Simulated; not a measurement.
# BaO2 (I4/mmm): notebook

The runs below take BaO2 through projected density of states, with revPBE, BLYP, r2SCAN, HSE06, PBE0.

Everything below comes from runs of the program. Logs are shortened: lines on timing, memory, paths and dates and some standing lists are left out, and cuts for length are marked.

**1. The structure**

It takes space group I4/mmm (No. 139, tetragonal). Conventional cell: a = 3.802 Å, b = 3.802 Å, c = 6.779 Å, α = 90.00°, β = 90.00°, γ = 90.00°. Around Ba (site symmetry 4/mmm) lie 10 O at 2.65 to 2.79 Å. O (site symmetry 4mm) has 1 O at 1.48 Å as nearest neighbours.

**2. Projected density of states, revPBE**

input.yaml reads:

```yaml
crystal:
  lattice:
    - [-1.9008, 1.9008, 3.3893]
    - [1.9008, -1.9008, 3.3893]
    - [1.9008, 1.9008, -3.3893]
  atoms:
    - { symbol: Ba, position: [0.0, 0.0, 0.0] }
    - { symbol: O, position: [0.6093, 0.6093, 0.0] }
    - { symbol: O, position: [0.3907, 0.3907, 0.0] }
hamiltonian:
  xc: revpbe
  pseudopotentials: { kind: paw }
kpoints:
  mp_grid: { grid: [6, 6, 6] }
scf:
  occupations: { method: fermi_dirac, width: 0.05 }
  n_extra_bands: 7
output:
  forces: true
  stress: true
  eigenvalues: true
  dos: { projected: true, de: 0.05, nscf_kmesh: { grid: [9, 9, 9] } }
```

Potentials or basis: built-in PAW.

Started as:

```
$ dft run input.yaml --threads 2 --pin off --max-ram 5632MiB --backend cpu --events-out ev --progress --plain --runs-dir out
```

Standard output:

```text
Warning: RAYON_NUM_THREADS=2 ignored (pool sized by the plan → 2); use --threads N
scf.n_extra_bands = 7 over 11 filled bands (N_el = 22.0): the run solves 18 bands
Engine: dft, aarch64-unknown-linux-gnu
Pseudopotentials: kind: paw
Pseudopotential: Ba, paw, valence charge 10, recommended cutoff 420 eV (normal), Ba.paw
Pseudopotential: O, paw, valence charge 6, recommended cutoff 420 eV (normal), O.paw
Functional definition: revPBE
  parameter kappa = 1.245
  parameter beta = 0.06672455060314922
  exchange = pbe_x(kappa = kappa, mu = beta*pi^2/3)
  correlation = pbe_c(beta = beta)
Crystal: 3 atoms, lattice volume = 48.983 Å³
Basis set: ecut = 420 eV, 959 PW (Γ), exchange–correlation on 60×60×60 points (8 copies of the dense FFT grid, shifted against one another)
Bands: 18, of which v1, the nominal top of the filled ones, is band 11 counted from 1 (10 counted from 0)
Symmetry: 16 space group operations
Space group: I4/mmm (ITA 139), of the structure as read, at distance tolerance 3.7e-5 Å
k-points: 30 of 216
Non-local potential: Ba, projectors of the file, l = 0: 3, l = 1: 2, l = 2: 2, l = 3: 2
Non-local potential: O, projectors of the file, l = 0: 2, l = 1: 2, l = 2: 1
PAW form: soft (Blöchl's): semilocal exchange-correlation on the pseudo side does not see the compensation charge
PAW frozen core: Ba, regenerated for the run's functional, and the local potential with it (the file was generated under x = pbe(κ = 0.804, μ = 0.2195149727645171), c = pbe(β = 0.06672455060314922))
PAW frozen core: O, regenerated for the run's functional, and the local potential with it (the file was generated under x = pbe(κ = 0.804, μ = 0.2195149727645171), c = pbe(β = 0.06672455060314922))
PAW one-centre angular grid: Ba, 194 points (default); XC on 64 Gauss nodes
PAW one-centre angular grid: O, 110 points (default); XC on 64 Gauss nodes
Initial density: superposition of atomic densities (neutral atoms: chi_scale 0, normalization atom), corrected by the library's trained network
Initial wavefunctions: pseudopotential atomic-orbital guess
Functional: x = revpbe(κ = 1.245, μ = 0.2195149727645171), c = pbe(β = 0.06672455060314922)
SCF iter   1: F=—  HF=-7094.409863 eV  |F-HF|=—  |Δ(HF+E_count)|=         —  Δρ=3.37e-3  dr2=4.89e-3  ethr=1.77e-3  ⟨swp⟩=7.6  Hψ=3786  notcnv=0  defer=13
preconditioner: auto → none  [insulator: Δε(μ)=2.391 eV  Ē_g=15.323 eV  σ=0.050 eV  W_gap=1.00  n_scr=14 (ndim 8)  ℏωp=23.7 eV  f_vac=0.009  D(μ)=0.00/eV (n_scr^D=0)  ε∞_Penn≈3.4]
SCF iter   2: F=—  HF=-7094.411437 eV  |F-HF|=—  |Δ(HF+E_count)|=   1.57e-3  Δρ=1.73e-3  dr2=6.50e-4  ethr=2.22e-5  ⟨swp⟩=2.2  Hψ=901  notcnv=0  defer=30
SCF iter   3: F=—  HF=-7094.411956 eV  |F-HF|=—  |Δ(HF+E_count)|=   5.19e-4  Δρ=6.15e-4  dr2=9.30e-5  ethr=2.96e-6  ⟨swp⟩=3.0  Hψ=825  notcnv=0  defer=30
SCF iter   4: F=—  HF=-7094.412106 eV  |F-HF|=—  |Δ(HF+E_count)|=   1.50e-4  Δρ=1.45e-4  dr2=9.08e-6  ethr=4.23e-7  ⟨swp⟩=2.1  Hψ=741  notcnv=0  defer=30
iter 5 did not close the SCF: its close was put off for the readings that it lacked (scf_convergence_deferred on its scf_iter line)
SCF iter   5: F=-7094.412109 eV  HF=-7094.412109 eV  |F-HF|=1.63e-8  |Δ(HF+E_count)|=   3.13e-6  Δρ=1.45e-5  dr2=9.22e-8  ethr=4.13e-8  ⟨swp⟩=2.2  Hψ=719  notcnv=0  defer=30
SCF iter   6: F=-7094.412109 eV  HF=-7094.412109 eV  |F-HF|=4.76e-10  |Δ(HF+E_count)|=   8.84e-8  Δρ=2.25e-6  dr2=1.93e-9  ethr=4.19e-10  ⟨swp⟩=7.7  Hψ=3205  notcnv=0
SCF 1 converged in 6 iterations: F = -7094.412109 eV  dr2 = 1.93e-9
NSCF: frozen V_eff on 75 k-points
SCF converged after 6 iterations
Free energy (F): -7094.412109 eV
Harris-Foulkes:  -7094.412109 eV  (|F-HF|=4.76e-10)
Internal energy: -7094.412109 eV  (E = F + TS)
E sigma→0 (E₀):  -7094.412109 eV
Fermi energy:    10.146914 eV
--- Per-component energies (eV) ---
  E_band       = -23.923607
  E_kinetic    = 520.306346
  E_local      = -955.374754  (includes V_loc(G=0)·N_el)
  E_nonlocal   = 151.774146
  E_hartree    = 345.151179
  E_xc         = -318.303828
  E_vxc        = -326.517382  (∫ρ·V_xc dr)
  E_paw        = -5549.250686  (= ΣΔE_a)
  E_vpaw       = -104.420452  (= ΣTr[D̂ρ^β])
  E_aug_tail   = 0.004773  (compensation charges beyond the density's cutoff)
  E_ewald      = -1288.653188
  E_core_change = -0.066098  (= ΣΔE_core)
  E_smearing   = -0.000000  (= −TS)
  E_closure    = 0.000000  (closes the sum)
  Σ components = -7094.412109   (vs F -7094.412109, Δ=0.00e0)
--- Forces (eV/Å), atoms counted from 1 ---
  atom   1  Ba    -0.00000000     0.00000000    -0.00000000
  atom   2  O      0.00000000     0.00000000     0.19959453
  atom   3  O     -0.00000000     0.00000000    -0.19959453
  max |Σ_I F_I| component: 6.07e-18 eV/Å
--- Stress (GPa, compression-positive) ---
        4.736756       0.000000       0.000000
        0.000000       4.736756       0.000000
        0.000000       0.000000       6.817023
  P = ⅓ Tr σ = 5.4302 GPa (54.302 kbar)
--- Band table (eV; the first three rows and the last of 30) ---
  k-point 0: bands = ["-17.3188", "-11.7887", "-5.5458", "-2.0321", "-2.0257", "-2.0257", "2.6473", "5.3895", "5.3895", "7.7662", "7.7662", "12.4328", "13.8278", "14.1104", "16.2985", "16.3533", "16.4587", "16.8701"]
  k-point 1: bands = ["-17.2104", "-11.9300", "-5.6313", "-2.2681", "-2.0099", "-1.9197", "2.7751", "4.5486", "5.4515", "7.4647", "8.2507", "13.5739", "14.0288", "14.9225", "15.7656", "16.1207", "16.4354", "17.3634"]
  k-point 2: bands = ["-17.0122", "-12.0624", "-5.8359", "-2.7139", "-2.6365", "-1.8368", "3.0666", "4.8453", "5.6488", "6.9309", "8.7428", "13.8756", "15.4526", "15.7816", "16.0286", "16.2614", "16.8004", "17.7401"]
  k-point 29: bands = ["-17.1239", "-11.9176", "-6.6840", "-2.2916", "-2.2916", "-1.3201", "3.5993", "5.4147", "5.4147", "8.9134", "8.9134", "11.2899", "13.3297", "15.0640", "17.0071", "17.1318", "17.6445", "17.6445"]
```

Run time: 2.4 s. Hardware: 2 threads of Arm Neoverse V2, shared host; peak memory 0.31 GiB.

Results:

```yaml
Free_energy: -7094.4121 eV
Pressure: 5.4 GPa
Largest_force: 0.200 eV/Å
Band_gap_on_the_k_mesh: 2.38 eV, direct
```

Forces in eV/Å, atoms in the order of the input:
```
Ba   0.000  0.000  0.000
O    0.000  0.000  0.200
O    0.000  0.000 -0.200
```

Stress tensor (GPa, compression positive):
```
4.74 0.00 0.00
0.00 4.74 0.00
0.00 0.00 6.82
```

States per cell in windows of 1 eV (zero at the valence-band top; states under -8 eV left out):
| from (eV) | total | O 2p | Ba 6s | O 2s | Ba 5p | Ba 5s |
| --- | --- | --- | --- | --- | --- | --- |
| -8.0 | 0.00 | 0.00 | 0.00 | 0.00 | 0.00 | 0.00 |
| -7.0 | 0.06 | 0.05 | 0.00 | 0.00 | 0.00 | 0.00 |
| -6.0 | 1.55 | 1.29 | 0.04 | 0.13 | 0.06 | 0.01 |
| -5.0 | 2.32 | 2.09 | 0.05 | 0.04 | 0.08 | 0.01 |
| -4.0 | 2.06 | 1.85 | 0.01 | 0.00 | 0.16 | 0.00 |
| -3.0 | 0.03 | 0.02 | 0.00 | 0.00 | 0.00 | 0.00 |
| -2.0 | 0.91 | 0.82 | 0.00 | 0.00 | 0.00 | 0.00 |
| -1.0 | 3.07 | 2.93 | 0.00 | 0.00 | 0.02 | 0.00 |
| 0.0 | 0.00 | 0.00 | 0.00 | 0.00 | 0.00 | 0.00 |
| 1.0 | 0.00 | 0.00 | 0.00 | 0.00 | 0.00 | 0.00 |
| 2.0 | 0.05 | 0.00 | 0.00 | 0.00 | 0.00 | 0.00 |
| 3.0 | 1.23 | 0.64 | 0.06 | 0.09 | 0.00 | 0.00 |
| 4.0 | 1.41 | 0.78 | 0.04 | 0.09 | 0.01 | 0.00 |
| 5.0 | 1.30 | 0.13 | 0.20 | 0.02 | 0.01 | 0.01 |
| 6.0 | 2.26 | 0.15 | 0.31 | 0.03 | 0.01 | 0.01 |
| 7.0 | 3.29 | 0.10 | 0.24 | 0.03 | 0.01 | 0.00 |

Caveat: the pressure holds a Pulay correction of +0.5 GPa for the finite cutoff; spin-orbit coupling is left out, which moves the levels of the heavy elements; the PAW data sets come from PBE, with cores solved anew for the run's functional, which leaves a small shift of forces and pressure.

**3. Projected density of states, BLYP**

input.yaml, as its differences from that of step 2:

```diff
@@ -10,3 +10,3 @@
 hamiltonian:
-  xc: revpbe
+  xc: blyp
   pseudopotentials: { kind: paw }
@@ -22 +22,5 @@
   dos: { projected: true, de: 0.05, nscf_kmesh: { grid: [9, 9, 9] } }
+  write_density: true
+  write_potential: true
+  elf: true
+  volumetric_format: npy
```

Potentials or basis: built-in PAW.

Started as:

```
$ dft run input.yaml --threads 2 --pin off --max-ram 5632MiB --backend cpu --events-out ev --progress --plain --runs-dir out
```

Standard output:

```text
Warning: RAYON_NUM_THREADS=2 ignored (pool sized by the plan → 2); use --threads N
scf.n_extra_bands = 7 over 11 filled bands (N_el = 22.0): the run solves 18 bands
[... 4 set-up lines as earlier in the session ...]
Functional definition: BLYP
  parameter beta = 0.0042
  parameter a = 0.04918
  parameter b = 0.132
  parameter c = 0.2533
  parameter d = 0.349
  exchange = b88_x(beta = beta)
  correlation = lyp_c(a = a, b = b, c = c, d = d)
Crystal: 3 atoms, lattice volume = 48.983 Å³
Basis set: ecut = 420 eV, 959 PW (Γ), exchange–correlation on 60×60×60 points (8 copies of the dense FFT grid, shifted against one another)
Bands: 18, of which v1, the nominal top of the filled ones, is band 11 counted from 1 (10 counted from 0)
[... 2 set-up lines as earlier in the session ...]
k-points: 30 of 216
[... 9 set-up lines as earlier in the session ...]
Functional: x = b88, c = lyp
SCF iter   1: F=—  HF=-7107.860427 eV  |F-HF|=—  |Δ(HF+E_count)|=         —  Δρ=1.46e-2  dr2=7.25e-2  ethr=1.77e-3  ⟨swp⟩=7.4  Hψ=3774  notcnv=0  defer=13
preconditioner: auto → none  [insulator: Δε(μ)=2.698 eV  Ē_g=15.371 eV  σ=0.050 eV  W_gap=1.00  n_scr=14 (ndim 8)  ℏωp=23.7 eV  f_vac=0.009  D(μ)=0.00/eV (n_scr^D=0)  ε∞_Penn≈3.4]
SCF iter   2: F=—  HF=-7107.842710 eV  |F-HF|=—  |Δ(HF+E_count)|=   1.77e-2  Δρ=1.58e-3  dr2=8.38e-4  ethr=3.30e-4  ⟨swp⟩=2.3  Hψ=1080  notcnv=0  defer=61
SCF iter   3: F=—  HF=-7107.842764 eV  |F-HF|=—  |Δ(HF+E_count)|=   5.45e-5  Δρ=6.24e-4  dr2=8.93e-5  ethr=3.81e-6  ⟨swp⟩=2.4  Hψ=873  notcnv=0  defer=62
SCF iter   4: F=—  HF=-7107.842897 eV  |F-HF|=—  |Δ(HF+E_count)|=   1.33e-4  Δρ=1.14e-4  dr2=2.45e-6  ethr=4.06e-7  ⟨swp⟩=2.2  Hψ=817  notcnv=0  defer=62
iter 5 did not close the SCF: its close was put off for the readings that it lacked (scf_convergence_deferred on its scf_iter line)
SCF iter   5: F=-7107.842900 eV  HF=-7107.842900 eV  |F-HF|=4.41e-8  |Δ(HF+E_count)|=   3.14e-6  Δρ=1.57e-5  dr2=5.16e-8  ethr=1.12e-8  ⟨swp⟩=2.4  Hψ=747  notcnv=0  defer=62
SCF iter   6: F=-7107.842900 eV  HF=-7107.842900 eV  |F-HF|=3.58e-9  |Δ(HF+E_count)|=   5.55e-8  Δρ=3.58e-6  dr2=1.75e-9  ethr=2.35e-10  ⟨swp⟩=11.3  Hψ=3889  notcnv=0
SCF 1 converged in 6 iterations: F = -7107.842900 eV  dr2 = 1.75e-9
NSCF: frozen V_eff on 75 k-points
SCF converged after 6 iterations
Free energy (F): -7107.842900 eV
Harris-Foulkes:  -7107.842900 eV  (|F-HF|=3.58e-9)
Internal energy: -7107.842900 eV  (E = F + TS)
E sigma→0 (E₀):  -7107.842900 eV
Fermi energy:    10.332674 eV
--- Per-component energies (eV) ---
  E_band       = -18.622931
  E_kinetic    = 520.218236
  E_local      = -960.706589  (includes V_loc(G=0)·N_el)
  E_nonlocal   = 155.728701
  E_hartree    = 347.222125
  E_xc         = -313.436102
  E_vxc        = -320.545898  (∫ρ·V_xc dr)
  E_paw        = -5568.306933  (= ΣΔE_a)
  E_vpaw       = -107.766602  (= ΣTr[D̂ρ^β])
  E_aug_tail   = 0.004926  (compensation charges beyond the density's cutoff)
  E_ewald      = -1288.653188
  E_core_change = 0.085923  (= ΣΔE_core)
  E_smearing   = -0.000000  (= −TS)
  E_closure    = 0.000000  (closes the sum)
  Σ components = -7107.842900   (vs F -7107.842900, Δ=0.00e0)
--- Forces (eV/Å), atoms counted from 1 ---
  atom   1  Ba    -0.00000000     0.00000000     0.00000000
  atom   2  O     -0.00000000     0.00000000     0.51347893
  atom   3  O     -0.00000000     0.00000000    -0.51347893
  max |Σ_I F_I| component: 1.11e-16 eV/Å
--- Stress (GPa, compression-positive) ---
        6.193936      -0.000000       0.000000
       -0.000000       6.193936       0.000000
        0.000000       0.000000       8.999603
  P = ⅓ Tr σ = 7.1292 GPa (71.292 kbar)
--- Band table (eV; the first three rows and the last of 30) ---
  k-point 0: bands = ["-17.1161", "-11.4189", "-5.2070", "-1.7761", "-1.7682", "-1.7682", "2.8966", "5.5906", "5.5906", "7.9239", "7.9239", "12.6439", "14.0607", "14.2469", "16.5906", "16.6142", "16.6987", "17.0759"]
  k-point 1: bands = ["-17.0103", "-11.5583", "-5.2951", "-2.0122", "-1.7523", "-1.6619", "3.0241", "4.7570", "5.6527", "7.6285", "8.4038", "13.7867", "14.1668", "15.1644", "15.9831", "16.3389", "16.6957", "17.6286"]
  k-point 2: bands = ["-16.8166", "-11.6857", "-5.5061", "-2.4605", "-2.3836", "-1.5730", "3.3168", "5.0548", "5.8500", "7.1041", "8.8893", "14.0161", "15.6595", "16.0547", "16.2559", "16.4780", "17.0571", "17.9664"]
  k-point 29: bands = ["-16.9260", "-11.5412", "-6.3745", "-2.0368", "-2.0368", "-1.0364", "3.8521", "5.6169", "5.6169", "9.0574", "9.0574", "11.5161", "13.4866", "15.2976", "17.3072", "17.3933", "17.8822", "17.8822"]
```

dos.tsv:

```text
# E-E_F[eV]	g_bin_mean(E)[states/eV]	N(E)
# format = dft-dos/2
# fermi_ev = 10.351045
# fermi_mp_grid = 9 9 9
# fermi_mp_shift = 0 0 0
# nscf_kmesh_grid = 9 9 9
# nscf_kmesh_shift = 0 0 0
# g_bin_mean(E): the states in a bin one row spacing wide, centred on E, divided by that spacing. States that the method places at a single energy (under output.dos.method: tetrahedron, those of a tetrahedron whose four corners have one energy) are counted whole in the row whose bin holds that energy (on the edge of two bins, in the lower row). The sum of g_bin_mean over a run of rows, times the row spacing, is the number of states from half a spacing under the first of them to half a spacing over the last (a plain sum, not the trapezoid rule).
-27.967119	0.000000e0	0.000000e0
-27.917119	0.000000e0	0.000000e0
-27.867119	0.000000e0	0.000000e0
-27.817119	0.000000e0	0.000000e0
-27.767119	0.000000e0	0.000000e0
-27.717119	0.000000e0	0.000000e0
[... 731 lines left out ...]
8.882881	0.000000e0	3.600000e1
8.932881	0.000000e0	3.600000e1
```

pdos.tsv:

```text
# format = dft-pdos/7
# g_bin_mean(E): the states in a bin one row spacing wide, centred on E, divided by that spacing. States that the method places at a single energy (under output.dos.method: tetrahedron, those of a tetrahedron whose four corners have one energy) are counted whole in the row whose bin holds that energy (on the edge of two bins, in the lower row). The sum of g_bin_mean over a run of rows, times the row spacing, is the number of states from half a spacing under the first of them to half a spacing over the last (a plain sum, not the trapezoid rule).
[... 15 lines left out ...]
-27.717119	0.000000e0
[... 5213 lines left out ...]
8.882881	0.000000e0	0.000000e0	0.000000e0	0.000000e0
8.932881	0.000000e0	0.000000e0	0.000000e0	0.000000e0
```

Wall time 2.3 s (2 threads of Arm Neoverse V2, shared host); peak memory 0.32 GiB.

What came out:

- Free energy: -7107.8429 eV
- Pressure: 7.1 GPa
- Largest force: 0.513 eV/Å
- Band gap on the k mesh: 2.46 eV, direct

Forces in eV/Å, atoms in the order of the input:
```
Ba   0.000  0.000  0.000
O    0.000  0.000  0.513
O    0.000  0.000 -0.513
```

Stress tensor (GPa, compression positive):
```
6.19 0.00 0.00
0.00 6.19 0.00
0.00 0.00 9.00
```

States per cell in windows of 0.5 eV (zero at the valence-band top; states under -8 eV left out):
| from (eV) | total | O 2p | Ba 6s | O 2s | Ba 5p | Ba 5s |
| --- | --- | --- | --- | --- | --- | --- |
| -8.0 | 0.00 | 0.00 | 0.00 | 0.00 | 0.00 | 0.00 |
| -7.5 | 0.00 | 0.00 | 0.00 | 0.00 | 0.00 | 0.00 |
| -7.0 | 0.00 | 0.00 | 0.00 | 0.00 | 0.00 | 0.00 |
| -6.5 | 0.04 | 0.03 | 0.00 | 0.00 | 0.00 | 0.00 |
| -6.0 | 0.48 | 0.41 | 0.03 | 0.03 | 0.01 | 0.00 |
| -5.5 | 0.95 | 0.78 | 0.02 | 0.09 | 0.04 | 0.00 |
| -5.0 | 0.82 | 0.70 | 0.02 | 0.05 | 0.04 | 0.00 |
| -4.5 | 1.63 | 1.51 | 0.03 | 0.00 | 0.04 | 0.01 |
| -4.0 | 1.50 | 1.36 | 0.01 | 0.00 | 0.11 | 0.00 |
| -3.5 | 0.57 | 0.51 | 0.00 | 0.00 | 0.06 | 0.00 |
| -3.0 | 0.00 | 0.00 | 0.00 | 0.00 | 0.00 | 0.00 |
| -2.5 | 0.03 | 0.03 | 0.00 | 0.00 | 0.00 | 0.00 |
| -2.0 | 0.28 | 0.25 | 0.00 | 0.00 | 0.00 | 0.00 |
| -1.5 | 0.69 | 0.63 | 0.00 | 0.00 | 0.00 | 0.00 |
| -1.0 | 1.39 | 1.31 | 0.00 | 0.00 | 0.01 | 0.00 |
| -0.5 | 1.60 | 1.55 | 0.00 | 0.00 | 0.01 | 0.00 |
| 0.0 | 0.00 | 0.00 | 0.00 | 0.00 | 0.00 | 0.00 |
| 0.5 | 0.00 | 0.00 | 0.00 | 0.00 | 0.00 | 0.00 |
| 1.0 | 0.00 | 0.00 | 0.00 | 0.00 | 0.00 | 0.00 |
| 1.5 | 0.00 | 0.00 | 0.00 | 0.00 | 0.00 | 0.00 |
| 2.0 | 0.00 | 0.00 | 0.00 | 0.00 | 0.00 | 0.00 |
| 2.5 | 0.05 | 0.00 | 0.00 | 0.00 | 0.00 | 0.00 |
| 3.0 | 0.43 | 0.22 | 0.02 | 0.03 | 0.00 | 0.00 |
| 3.5 | 0.83 | 0.46 | 0.03 | 0.06 | 0.00 | 0.00 |
| 4.0 | 0.73 | 0.43 | 0.02 | 0.05 | 0.01 | 0.00 |
| 4.5 | 0.65 | 0.34 | 0.02 | 0.04 | 0.01 | 0.00 |
| 5.0 | 0.47 | 0.05 | 0.07 | 0.01 | 0.00 | 0.00 |
| 5.5 | 0.77 | 0.06 | 0.12 | 0.01 | 0.00 | 0.01 |
| 6.0 | 1.52 | 0.11 | 0.23 | 0.03 | 0.01 | 0.01 |
| 6.5 | 0.74 | 0.04 | 0.08 | 0.01 | 0.00 | 0.00 |
| 7.0 | 1.75 | 0.06 | 0.14 | 0.02 | 0.00 | 0.00 |
| 7.5 | 1.47 | 0.04 | 0.11 | 0.01 | 0.00 | 0.00 |

Caveat: the pressure holds a Pulay correction of +0.6 GPa for the finite cutoff; spin-orbit coupling is left out, which moves the levels of the heavy elements; the PAW data sets come from PBE, with cores solved anew for the run's functional, which leaves a small shift of forces and pressure.

(Continued in part 2 of 2.)
